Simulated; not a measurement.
# SnAu (Yuanjiangite) (P6_3/mmc): notebook, part 2 of 2

Earlier steps stand in the parts before.

**6. Relaxation of cell and atoms, revPBE**

Input file input.yaml:

```yaml
crystal:
  lattice:
    - [4.314, 0.0, 0.0]
    - [-2.157, 3.7360335919, 0.0]
    - [0.0, 0.0, 5.512]
  atoms:
    - { symbol: Au, position: [0.0, 0.0, 0.5] }
    - { symbol: Au, position: [0.0, 0.0, 0.0] }
    - { symbol: Sn, position: [0.6666666667, 0.3333333333, 0.75] }
    - { symbol: Sn, position: [0.3333333333, 0.6666666667, 0.25] }
hamiltonian:
  xc: revpbe
  pseudopotentials: { kind: paw }
kpoints:
  mp_grid: { grid: [7, 7, 5] }
scf:
  occupations: { method: fermi_dirac, width: 0.05 }
output:
  forces: true
  stress: true
  eigenvalues: true
  write_density: true
  write_potential: true
  elf: true
  volumetric_format: npy
relax:
  f_tol: 0.01
  max_steps: 40
  cell: { stress_tol: 0.05 }
```

Potentials or basis: built-in PAW.

Command:

```sh
dft run input.yaml --threads 2 --pin off --max-ram 5632MiB --backend cpu --events-out ev --progress --plain --runs-dir out
```

Log:

```text
Warning: RAYON_NUM_THREADS=2 ignored (pool sized by the plan → 2); use --threads N
Engine: dft, aarch64-unknown-linux-gnu
Pseudopotentials: kind: paw
Pseudopotential: Au, paw, valence charge 19, recommended cutoff 420 eV (normal), Au.paw
Pseudopotential: Sn, paw, valence charge 14, recommended cutoff 420 eV (normal), Sn.paw
Functional definition: revPBE
  parameter kappa = 1.245
  parameter beta = 0.06672455060314922
  exchange = pbe_x(kappa = kappa, mu = beta*pi^2/3)
  correlation = pbe_c(beta = beta)
[... 129 lines left out ...]
  k-point 2: bands = ["-93.0102", "-93.0087", "-44.4961", "-44.4552", "-44.4524", "-44.4524", "-44.4488", "-44.4488", "-8.6670", "-8.6670", "-8.6634", "-8.6634", "-8.6431", "-8.6431", "-8.6387", "-8.6352", "-8.6342", "-8.6342", "3.4806", "4.4037", "7.6654", "7.6939", "7.6939", "8.1139", "8.1139", "8.2893", "8.2893", "8.3359", "8.6677", "8.6677", "12.2195", "13.4873", "14.9654", "14.9654", "15.6253", "15.6253", "17.0698", "17.1091", "18.4132", "18.4666"]
  k-point 23: bands = ["-93.0102", "-93.0087", "-44.4960", "-44.4552", "-44.4526", "-44.4525", "-44.4490", "-44.4490", "-8.6612", "-8.6582", "-8.6569", "-8.6540", "-8.6517", "-8.6489", "-8.6478", "-8.6389", "-8.6242", "-8.6239", "5.1465", "5.2334", "7.1826", "7.6723", "7.7118", "8.0712", "8.0920", "8.4699", "8.5436", "8.5857", "8.6415", "8.8178", "9.6155", "9.9381", "11.0623", "11.4584", "16.3001", "17.3323", "17.9299", "18.2752", "19.4493", "20.0451"]
--- Relaxed structure (5 steps of the walk, 5 accepted, 2 SCFs on fresh bases) ---
  F+E_penalty+E_count = -38380.16212483 eV   max|allowed force component| = 7.170e-17 eV/Å   (the final SCF, on the basis selected at the relaxed cell)
  cell:  # Å, volume = 98.1001 Å³
    - [4.457372416069836, 4.849042917949667e-37, -2.482709973990229e-34]
    - [-2.228686208034918, 3.8601977464444976, 4.6728506063675164e-18]
    - [0.0, 6.894143724523908e-18, 5.701394548158077]
  atoms:
    - { symbol: Au, position: [-2.8888949165808538e-34, -1.925929944387236e-34, 0.4999999999999999] }
    - { symbol: Au, position: [-2.550850583280188e-34, -4.268994632832017e-35, 1.7470336941103367e-35] }
    - { symbol: Sn, position: [0.6666666666666666, 0.3333333333333333, 0.7499999999999998] }
    - { symbol: Sn, position: [0.3333333333333333, 0.6666666666666666, 0.24999999999999994] }
```

rho_z.tsv:

```text
# z_ang	rho[e/angstrom^3]
# format = dft-planar-average/11
# lattice	4.457372416	0.000000000	-0.000000000
# lattice	-2.228686208	3.860197746	0.000000000
# lattice	0.000000000	0.000000000	5.701394548
# sites	4
# site	79	-0.000000000	0.000000000	2.850697274
# site	79	-0.000000000	-0.000000000	0.000000000
# site	50	2.228686208	1.286732582	4.276045911
# site	50	-0.000000000	2.573465164	1.425348637
0.000000	1.050666e0
0.142535	1.000193e0
0.285070	8.670407e-1
0.427605	6.931538e-1
0.570139	5.296900e-1
0.712674	4.225311e-1
[... 32 lines left out ...]
5.416325	8.670407e-1
5.558860	1.000193e0
```

v_z.tsv:

```text
# z_ang	v_es[eV]	v_tot[eV]
# format = dft-planar-average/11
# xc	revpbe
# density_cutoff_ev	1680
# datasets	Au=:simpson_from_first_knot:soft:shift=271757	Sn=:simpson_from_first_knot:soft:shift=194267
# lattice	4.457372416	0.000000000	-0.000000000
# lattice	-2.228686208	3.860197746	0.000000000
# lattice	0.000000000	0.000000000	5.701394548
# sites	4
# site	79	-0.000000000	0.000000000	2.850697274
# site	79	-0.000000000	-0.000000000	0.000000000
# site	50	2.228686208	1.286732582	4.276045911
# site	50	-0.000000000	2.573465164	1.425348637
0.000000	6.449778e0	-4.794207e0
0.142535	6.525666e0	-4.653389e0
0.285070	6.750516e0	-4.247637e0
0.427605	7.048947e0	-3.679985e0
0.570139	7.457443e0	-2.977178e0
0.712674	8.173693e0	-2.066483e0
[... 32 lines left out ...]
5.416325	6.750516e0	-4.247637e0
5.558860	6.525666e0	-4.653389e0
```

It took 17 s on 2 threads of Arm Neoverse V2, shared host; peak memory 0.42 GiB.

Results:

```yaml
Free_energy: -38380.1621 eV
Relaxed_volume: 24.53 Å³/atom
Relaxed_cell: a = 4.457 Å, b = 4.457 Å, c = 5.701 Å, α = 90.00°, β = 90.00°, γ = 120.00°
Space_group_after_relaxing_to_0.05_Å: P6_3/mmc (No. 194)
Energy_gained_by_relaxing: 54.5 meV/atom
Ionic_steps: 7
Pressure_after_relaxing: 0.0 GPa
Band_gap_on_the_k_mesh: none (metal or under the smearing width)
```

Step by step:
| step | energy change (eV) | largest force (eV/Å) | volume (Å³) |
| --- | --- | --- | --- |
| 1 | 0.0000 | 0.0000 | 88.84 |
| 2 | -0.1990 | 0.0000 | 100.71 |
| 3 | -0.2143 | 0.0000 | 98.51 |
| 4 | -0.2150 | 0.0000 | 98.18 |
| 5 | -0.2181 | 0.0000 | 98.18 |
| 6 | -0.2181 | 0.0000 | 98.10 |
| 7 | -0.2181 | 0.0000 | 98.10 |

Final structure:
```cif
data_structure
_symmetry_space_group_name_H-M 'P 1'
_symmetry_Int_Tables_number 1
_cell_length_a 4.4574
_cell_length_b 4.4574
_cell_length_c 5.7014
_cell_angle_alpha 90.000
_cell_angle_beta 90.000
_cell_angle_gamma 120.000
_cell_volume 98.10
loop_
_atom_site_label
_atom_site_type_symbol
_atom_site_fract_x
_atom_site_fract_y
_atom_site_fract_z
_atom_site_occupancy
Au1 Au 0.00000 0.00000 0.50000 1
Au2 Au 0.00000 0.00000 0.00000 1
Sn1 Sn 0.66667 0.33333 0.75000 1
Sn2 Sn 0.33333 0.66667 0.25000 1
```

Levels at points of the mesh, in eV from the Fermi level:
| k point | band 30 | band 31 | band 32 | band 33 | band 34 | band 35 | band 36 | band 37 |
| --- | --- | --- | --- | --- | --- | --- | --- | --- |
| (0.00, 0.00, 0.00) | -3.46 | -0.86 | 1.04 | 1.04 | 2.48 | 2.97 | 3.16 | 3.16 |

Caveat: the plane-wave basis is chosen anew once the cell has moved, so the energies of steps on either side of that aren't comparable; the PAW data sets come from PBE, with cores solved anew for the run's functional, which leaves a small shift of forces and pressure. revPBE gives volumes clearly too large for solids.

**7. Overview**

```tsv
level	gap on the mesh (eV)	pressure (GPa)	relaxed volume (Å³/atom)
LDA	none	0.0	21.96
PBE	none	0.0	23.99
PBEsol	none	0.0	22.58
RPBE	none	0.0	24.74
revPBE	none	0.0	24.53
```

Alike in all rows: task relaxation of cell and atoms; potentials or basis built-in PAW; no spin polarisation; cell relaxed; k mesh 7 × 7 × 5; cutoff (eV) 420; smearing fermi-dirac 0.05 eV.

Caveats: the plane-wave basis is chosen anew once the cell has moved, so the energies of steps on either side of that aren't comparable; the PAW data sets come from PBE, with cores solved anew for the run's functional, which leaves a small shift of forces and pressure (some runs).

Absolute energies hang on the potentials; compare differences alone.
